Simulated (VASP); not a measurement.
# W7S16 (a cell with a defect) in VASP: settings compared

One crystal, W7S16 (a cell with a defect), is run at these levels: PBEsol, LDA; tasks: relaxation of the atoms, single point.

Program: VASP 6.6.1. These are calculated values, not measurements. Logs are shortened: lines on timing, memory, paths and dates and some standing lists are left out, and cuts for length are marked.

### Step 1. The crystal as given

The cell holds a defect, 23 atoms: a = 6.306 Å, b = 6.306 Å, c = 12.323 Å, α = 90.00°, β = 90.00°, γ = 120.00°.

### Step 2. Relaxation of the atoms, PBEsol, collinear spin, ferromagnetic start (atoms moved at random, drawn with an rms of 0.05 Å)

File INCAR:

```
SYSTEM = W7S16
PREC = Accurate
ENCUT = 350
EDIFF = 1E-5
ISMEAR = 0
SIGMA = 0.03
LREAL = Auto
LASPH = .True.
NELM = 120
ALGO = Normal
ISIF = 2
LWAVE = .False.
LCHARG = .False.
ISPIN = 2
MAGMOM = 0 0 0 0 0 0 0 0 0 0 0 0.33 0.33 0.33 0 0 0 0 0 0.33 0.33 0.33 0
LORBIT = 11
NUPDOWN = 2
LMAXMIX = 4
GGA = PS
IBRION = 2
NSW = 60
EDIFFG = -0.03
ISYM = 0
KPAR = 4
```

File KPOINTS:

```
Automatic mesh
0
Gamma
  3 3 2
  0 0 0
```

File POSCAR:

```
W7S16
1.0
    6.3064000000      0.0000000000      0.0000000000
   -3.1532000000      5.4615026064      0.0000000000
    0.0000000000      0.0000000000     12.3230000000
W S
7 16
Direct
    0.1639060000      0.8341390000      0.2478620000
    0.6671180000      0.3366510000      0.2550900000
    0.6791230000      0.8409100000      0.2521580000
    0.3322270000      0.1730680000      0.7526890000
    0.3440440000      0.6715840000      0.7503550000
    0.8274730000      0.1614240000      0.7511790000
    0.8381270000      0.6688860000      0.7451860000
    0.1690850000      0.3350220000      0.6223690000
    0.1604540000      0.8283650000      0.6219770000
    0.6600950000      0.3299980000      0.6236590000
    0.6708180000      0.8304150000      0.6264720000
    0.3390310000      0.1809840000      0.1223740000
    0.3354400000      0.6717210000      0.1223400000
    0.8303090000      0.1758130000      0.1219610000
    0.8305380000      0.6616940000      0.1244900000
    0.1658830000      0.3262580000      0.8789130000
    0.1661520000      0.8291450000      0.8742320000
    0.6675090000      0.3419460000      0.8779830000
    0.6702850000      0.8390180000      0.8780490000
    0.3270430000      0.1568760000      0.3773050000
    0.3276800000      0.6626330000      0.3714410000
    0.8291730000      0.1723270000      0.3793730000
    0.8295990000      0.6672130000      0.3771360000
```

Potentials or basis: VASP PAW PBE potentials, release 64 (W_sv, S).

Run with:

```
cat potpaw_PBE.64/W_sv/POTCAR potpaw_PBE.64/S/POTCAR > POTCAR
mpirun -np 4 vasp_std > vasp.out
```

OUTCAR:

```text
SYSTEM = W7S16
   PREC = Accurate
   ENCUT = 350
   EDIFF = 1E-5
   ISMEAR = 0
   LREAL = Auto
   LASPH = .True.
   NELM = 120
   ISIF = 2
   ISPIN = 2
   LORBIT = 11
   NUPDOWN = 2
   GGA = PS
   IBRION = 2
   NSW = 60
   EDIFFG = -0.03
   ISYM = 0

 ion  position               nearest neighbor table
   1  0.164  0.834  0.248-  15 2.37  20 2.38  21 2.38  13 2.39  23 2.42  12 2.45   3 3.08   2 3.14
                             2 3.17   3 3.23
   2  0.667  0.337  0.255-  23 2.35  22 2.35  20 2.39  15 2.40  14 2.41  12 2.43   1 3.14   3 3.14
                             3 3.17   1 3.17
   3  0.679  0.841  0.252-  23 2.35  15 2.40  22 2.40  21 2.42  14 2.44  13 2.47   1 3.08   2 3.14
                             2 3.17   1 3.23
   4  0.332  0.173  0.753-  16 2.34   8 2.39  10 2.40  18 2.40  17 2.40   9 2.48   5 3.11   6 3.15
                             7 3.15   7 3.16   6 3.16   5 3.20
   5  0.344  0.672  0.750-  11 2.35  19 2.38  17 2.39   8 2.42   9 2.44  16 2.46   6 3.07   4 3.11
                             7 3.13   7 3.18   4 3.20   6 3.24
   6  0.827  0.161  0.751-  19 2.35  11 2.37  10 2.42  16 2.43  18 2.43   8 2.45   5 3.07   7 3.14
                             4 3.15   4 3.16   7 3.17   5 3.24
   7  0.838  0.669  0.745-  11 2.32   9 2.32  10 2.38  17 2.40  18 2.42  19 2.47   5 3.13   6 3.14
                             4 3.15   4 3.16   6 3.17   5 3.18
   8  0.169  0.335  0.622-   4 2.39   5 2.42   6 2.45
   9  0.160  0.828  0.622-   7 2.32   5 2.44   4 2.48
  10  0.660  0.330  0.624-   7 2.38   4 2.40   6 2.42
  11  0.671  0.830  0.626-   7 2.32   5 2.35   6 2.37
  12  0.339  0.181  0.122-   2 2.43   1 2.45
  13  0.335  0.672  0.122-   1 2.39   3 2.47
  14  0.830  0.176  0.122-   2 2.41   3 2.44
  15  0.831  0.662  0.124-   1 2.37   2 2.40   3 2.40
  16  0.166  0.326  0.879-   4 2.34   6 2.43   5 2.46
  17  0.166  0.829  0.874-   5 2.39   7 2.40   4 2.40
  18  0.668  0.342  0.878-   4 2.40   7 2.42   6 2.43
  19  0.670  0.839  0.878-   6 2.35   5 2.38   7 2.47
  20  0.327  0.157  0.377-   1 2.38   2 2.39
  21  0.328  0.663  0.371-   1 2.38   3 2.42
  22  0.829  0.172  0.379-   2 2.35   3 2.40
  23  0.830  0.667  0.377-   3 2.35   2 2.35   1 2.42

IMPORTANT INFORMATION: All symmetrisations will be switched off!
NOSYMM: (Re-)initialisation of all symmetry stuff for point group C_1.

----------------------------------------------------------------------------------------

                                     Primitive cell

  volume of cell :     424.4339

  direct lattice vectors                    reciprocal lattice vectors
     6.306400000  0.000000000  0.000000000     0.158569073  0.091549897  0.000000000
    -3.153200000  5.461502606  0.000000000     0.000000000  0.183099794  0.000000000
     0.000000000  0.000000000 12.323000000     0.000000000  0.000000000  0.081149071

  length of vectors
     6.306400000  6.306400000 12.323000000     0.183099794  0.183099794  0.081149071

  position of ions in fractional coordinates (direct lattice)
     0.163906000  0.834139000  0.247862000
     0.667118000  0.336651000  0.255090000
     0.679123000  0.840910000  0.252158000
     0.332227000  0.173068000  0.752689000
     0.344044000  0.671584000  0.750355000
     0.827473000  0.161424000  0.751179000
[... 15 lines left out ...]
     0.829173000  0.172327000  0.379373000
     0.829599000  0.667213000  0.377136000

  ion indices of the primitive-cell ions
   primitive index   ion index
                 1           1
                 2           2
                 3           3
                 4           4
                 5           5
                 6           6
[... 15 lines left out ...]
                22          22
                23          23

----------------------------------------------------------------------------------------

 KPOINTS: Automatic mesh

Automatic generation of k-mesh.
 Grid dimensions read from file:
 generate k-points for:    3    3    2

 Generating k-lattice:

  Cartesian coordinates                     Fractional coordinates (reciprocal lattice)
     0.052856358  0.030516632  0.000000000     0.333333333  0.000000000  0.000000000
     0.000000000  0.061033265  0.000000000     0.000000000  0.333333333  0.000000000
     0.000000000  0.000000000  0.040574535     0.000000000  0.000000000  0.500000000

  Length of vectors
     0.061033265  0.061033265  0.040574535

  Shift w.r.t. Gamma in fractional coordinates (k-lattice)
     0.000000000  0.000000000  0.000000000

 Subroutine IBZKPT returns following result:
 ===========================================

 Found     10 irreducible k-points:

 Following reciprocal coordinates:
            Coordinates               Weight
  0.000000  0.000000  0.000000      1.000000
  0.333333 -0.000000  0.000000      2.000000
  0.000000  0.333333  0.000000      2.000000
 -0.333333  0.333333  0.000000      2.000000
  0.333333  0.333333  0.000000      2.000000
  0.000000  0.000000  0.500000      1.000000
  0.333333 -0.000000  0.500000      2.000000
  0.000000  0.333333  0.500000      2.000000
 -0.333333  0.333333  0.500000      2.000000
  0.333333  0.333333  0.500000      2.000000
   k-points           NKPTS =     10   k-points in BZ     NKDIM =     10   number of bands    NBANDS=    117
   number of dos      NEDOS =    301   number of ions     NIONS =     23
   total plane-waves  NPLWV = 128000
   dimension x,y,z NGX =    40 NGY =   40 NGZ =   80
   dimension x,y,z NGXF=    80 NGYF=   80 NGZF=  160
   ions per type =               7  16
   NGX,Y,Z   is equivalent  to a cutoff of  10.54, 10.54, 10.79 a.u.
   NGXF,Y,Z  is equivalent  to a cutoff of  21.09, 21.09, 21.59 a.u.
 SYSTEM =  W7S16
   PREC   = accura    normal or accurate (medium, high low for compatibility)
   ISTART =      0    job   : 0-new  1-cont  2-samecut
   ICHARG =      2    charge: 1-file 2-atom 10-const
   ISPIN  =      2    spin polarized calculation?
   LNONCOLLINEAR =      F non collinear calculations
   LSORBIT =      F    spin-orbit coupling
   LASPH  =      T    aspherical Exc in radial PAW
   ENCUT  =  350.0 eV  25.72 Ry    5.07 a.u.   9.62  9.62 18.80*2*pi/ulx,y,z
   NELM   =    120;   NELMIN=  2; NELMDL= -5     # of ELM steps
   EDIFF  = 0.1E-04   stopping-criterion for ELM
   LREAL  =      T    real-space projection
   EDIFFG = -.3E-01   stopping-criterion for IOM
   NSW    =     60    number of steps for IOM
   IBRION =      2    ionic relax: 0-MD 1-quasi-New 2-CG
   NFREE  =      1    steps in history (QN), initial steepest desc. (CG)
   ISIF   =      2    stress and relaxation
   ISYM   =      0    0-nonsym 1-usesym 2-fastsym
   POTIM  = 0.5000    time-step for ionic-motion
   TEBEG  =    0.0;   TEEND  =   0.0 temperature during run
   PSTRESS=    0.0 pullay stress
   NELECT =     194.0000    total number of electrons
   NUPDOWN=       2.0000    fix difference up-down
   EMIN   =  10.00;   EMAX   =-10.00  energy-range for DOS
   EFERMI =   0.00;   METHOD = LEGACY
   ISMEAR =     0;   SIGMA  =   0.03  broadening in eV -4-tet -1-fermi 0-gaus
   EFERMI_NEDOS =   21; number of points for ismear=-14 and -15
   IALGO  =     38    algorithm
   IMIX   =      4    mixing-type and parameters
     AMIX     =   0.40;   BMIX     =  1.00
     AMIX_MAG =   1.60;   BMIX_MAG =  1.00
  volume/ion in A,a.u.               =      18.45       124.53
  Fermi-wavevector in a.u.,A,eV,Ry     =   1.261069  2.383074 21.637263  1.590294
  Thomas-Fermi vector in A             =   2.394546
   LORBIT       =     11    0 simple, 1 ext, 2 COOP (PROOUT), +10 PAW based schemes
   GGA     = PS    functional components
   LHFCALC =     F    Hartree Fock is set to
   AEXX    =    0.0000 exact exchange contribution
   IVDW    =     0    specifies the selected vdW correction
   LEPSILON=     F    determine dielectric tensor
   LRPA    =     F    only Hartree local field effects (RPA)
 conjugate gradient relaxation of ions
 spin polarized calculation
 Gauss-broadening in eV      SIGMA  =   0.03
  energy-cutoff  :      350.00
  volume of cell :      424.43
 maximum number of plane-waves:      6374
 NGX is ok and might be reduce to    40
   NGX = 19   NGY = 19   NGZ = 37

--------------------------------------- Ionic step        1  -------------------------------------------

 number of electron     193.9999995 magnetization       1.9999450

 Free energy of the ion-electron system (eV)
  ---------------------------------------------------
  ext. energy  EPLUGINS =         0.00000000
  ---------------------------------------------------
  free energy    TOTEN  =      -181.19833406 eV

  energy without entropy =     -181.19498925  energy(sigma->0) =     -181.19666166

------------------------ aborting loop because EDIFF is reached ----------------------------------------

  FORCE on cell =-STRESS in cart. coord.  units (eV):
  Direction    XX          YY          ZZ          XY          YZ          ZX
  --------------------------------------------------------------------------------------
  -------------------------------------------------------------------------------------
  Total       -1.5060975     -2.6686079     -2.2622243     -0.0292579     -0.4304050      0.8518482
  in kB       -5.6853024    -10.0736127     -8.5395726     -0.1104443     -1.6247172      3.2156051
  external PRESSURE =      -8.0994959 kB  Pullay stress =       0.0000000 kB
[... 152 lines left out ...]
  FREE ENERGIE OF THE ION-ELECTRON SYSTEM (eV)
  ---------------------------------------------------
  free  energy   TOTEN  =      -181.6890110671 eV

  energy  without entropy=     -181.6854176210  energy(sigma->0) =     -181.68721434

[... ionic steps 4 to 13 ...]

--------------------------------------- Ionic step       14  -------------------------------------------

 number of electron     194.0000028 magnetization       2.0000001

------------------------ aborting loop because EDIFF is reached ----------------------------------------
[... 109 lines left out ...]
--------------------------------------- Ionic step       16  -------------------------------------------

 number of electron     194.0000029 magnetization       2.0000001

 Free energy of the ion-electron system (eV)
  ---------------------------------------------------
  ext. energy  EPLUGINS =         0.00000000
  ---------------------------------------------------
  free energy    TOTEN  =      -181.80190255 eV

  energy without entropy =     -181.79846157  energy(sigma->0) =     -181.80018206

 E-fermi :   6.1715     XC(G=0): -10.8501

 val. band max:        6.5272181043   @ k =   0.3333  -0.0000   0.5000
 cond. band min:       6.2303591281   @ k =   0.0000   0.0000   0.0000
 fundamental gap:     -0.2968589762
 Fermi energy:         6.6709257905

 spin component 1

 k-point     1 :       0.0000    0.0000    0.0000
  band No.  band energies     occupation
      1     -68.0786      1.00000
      2     -68.0634      1.00000
      3     -68.0616      1.00000
      4     -67.8428      1.00000
      5     -67.8255      1.00000
      6     -67.8253      1.00000
[... 1109 lines left out ...]
    108       8.7283      0.00000
    109       8.9288      0.00000
 Fermi energy:         6.1715147210

 spin component 2

 k-point     1 :       0.0000    0.0000    0.0000
  band No.  band energies     occupation
      1     -68.0149      1.00000
      2     -68.0001      1.00000
      3     -67.9974      1.00000
      4     -67.8353      1.00000
      5     -67.8176      1.00000
      6     -67.8174      1.00000
[... 1109 lines left out ...]
    108       8.8247      0.00000
    109       8.9480      0.00000
 [bands above 109 left out]

------------------------ aborting loop because EDIFF is reached ----------------------------------------

  FORCE on cell =-STRESS in cart. coord.  units (eV):
  Direction    XX          YY          ZZ          XY          YZ          ZX
  --------------------------------------------------------------------------------------
  -------------------------------------------------------------------------------------
  Total       -0.8222890     -0.8329758      0.6135344      0.0662235     -0.0739719      0.0158329
  in kB       -3.1040232     -3.1443642      2.3160043      0.2499843     -0.2792334      0.0597669
  external PRESSURE =      -1.3107944 kB  Pullay stress =       0.0000000 kB
[... 38 lines left out ...]
  FREE ENERGIE OF THE ION-ELECTRON SYSTEM (eV)
  ---------------------------------------------------
  free  energy   TOTEN  =      -181.8019025451 eV

  energy  without entropy=     -181.7984615671  energy(sigma->0) =     -181.80018206

 reached required accuracy - stopping structural energy minimisation

 total charge

# of ion       s       p       d       tot
------------------------------------------
    1        2.346   6.347   3.360  12.052
    2        2.346   6.347   3.360  12.053
    3        2.346   6.347   3.358  12.051
    4        2.326   6.338   3.413  12.077
    5        2.326   6.338   3.413  12.077
    6        2.326   6.338   3.413  12.077
[... 15 lines left out ...]
   22        1.366   2.288   0.000   3.654
   23        1.356   2.327   0.000   3.684
--------------------------------------------------
tot         38.089  81.510  23.730 143.328

 magnetization (x)

# of ion       s       p       d       tot
------------------------------------------
    1        0.002   0.007   0.130   0.139
    2        0.002   0.007   0.129   0.137
    3        0.002   0.007   0.128   0.136
    4        0.001   0.000   0.017   0.018
    5        0.001   0.000   0.017   0.018
    6        0.001   0.000   0.017   0.018
[... 15 lines left out ...]
   22        0.005   0.130   0.000   0.135
   23        0.000   0.015   0.000   0.016
--------------------------------------------------
tot          0.038   0.842   0.448   1.329
```

Wall time 46 min (4 MPI ranks of Intel Xeon Platinum 8559C (Emerald Rapids), shared host); peak memory 0.7 GiB.

Results:

- Free energy: -181.8019 eV
- Energy gained by relaxing: 26.2 meV/atom
- Ionic steps: 16
- Pressure after relaxing: -0.1 GPa
- Largest force after relaxing: 0.019 eV/Å
- Net moment: 2.00 μB per cell
- Site moments: W +0.14, +0.02, +0.01; S +0.00, +0.13, +0.14, +0.01, +0.02 μB
- Valence electrons inside the program's atomic spheres: W 12.05, 12.08; S 3.70, 3.65, 3.68

Forces on the atoms (eV/Å):
```
W   -0.008  0.006  0.004
W    0.004  0.003 -0.002
W   -0.005 -0.001  0.000
W   -0.004  0.008  0.017
W    0.000  0.005  0.009
W   -0.008  0.001  0.013
W    0.007  0.001  0.000
S    0.001 -0.004 -0.008
S   -0.002 -0.004 -0.008
S   -0.003  0.008 -0.003
S   -0.001  0.003 -0.005
S    0.002  0.005  0.004
S   -0.004 -0.008  0.004
S    0.013 -0.006 -0.006
S   -0.001 -0.003 -0.010
S    0.003  0.001 -0.005
S   -0.005 -0.002 -0.004
S   -0.005 -0.003 -0.008
S    0.003 -0.002 -0.003
S    0.006  0.003  0.007
S    0.001 -0.003 -0.003
S    0.005 -0.002  0.008
S    0.001 -0.006 -0.001
```

Step by step:
```tsv
step	energy change (eV)	largest force (eV/Å)	pressure (GPa)
1	0.0000	2.2100	-0.81
2	-0.4026	1.6470	-0.33
3	-0.4907	0.6537	-0.71
4	-0.5641	0.3979	-0.15
5	-0.5656	0.4475	-0.05
6	-0.5887	0.2431	0.08
7	-0.5891	0.2234	0.07
8	-0.5975	0.1110	-0.08
9	-0.5977	0.1322	-0.11
10	-0.6014	0.0693	-0.20
11	-0.6015	0.0750	-0.22
12	-0.6028	0.0389	-0.17
13	-0.6030	0.0553	-0.15
14	-0.6034	0.0447	-0.12
15	-0.6034	0.0389	-0.12
16	-0.6036	0.0188	-0.13
```

Final structure:
```
CELL_PARAMETERS angstrom
6.30640 0.00000 0.00000
-3.15320 5.46150 0.00000
0.00000 0.00000 12.32300
ATOMIC_POSITIONS crystal
W 0.17715 0.84097 0.25027
W 0.66009 0.32494 0.24979
W 0.66088 0.84092 0.25059
W 0.33379 0.16692 0.75017
W 0.33370 0.66691 0.75026
W 0.83380 0.16692 0.75018
W 0.83370 0.66691 0.75025
S 0.16714 0.33370 0.62338
S 0.16709 0.83357 0.62327
S 0.66712 0.33353 0.62327
S 0.66696 0.83347 0.62324
S 0.33064 0.17204 0.12574
S 0.33638 0.67597 0.12248
S 0.83344 0.17074 0.12491
S 0.83337 0.66977 0.12701
S 0.16703 0.33352 0.87709
S 0.16714 0.83374 0.87722
S 0.66713 0.33357 0.87726
S 0.66710 0.83371 0.87719
S 0.33371 0.16603 0.37711
S 0.33003 0.66256 0.37409
S 0.83062 0.16718 0.37632
S 0.83312 0.66849 0.37351
```

Caveat: the k mesh is coarse (spacing up to 0.38 Å⁻¹), so the values aren't converged; the PAW data sets were made with another functional, which shifts forces and pressure a little; the total moment is fixed, so each spin has its own Fermi level. Spin-orbit coupling is left out, which matters for the levels of W.

[end of part 1 of 3]
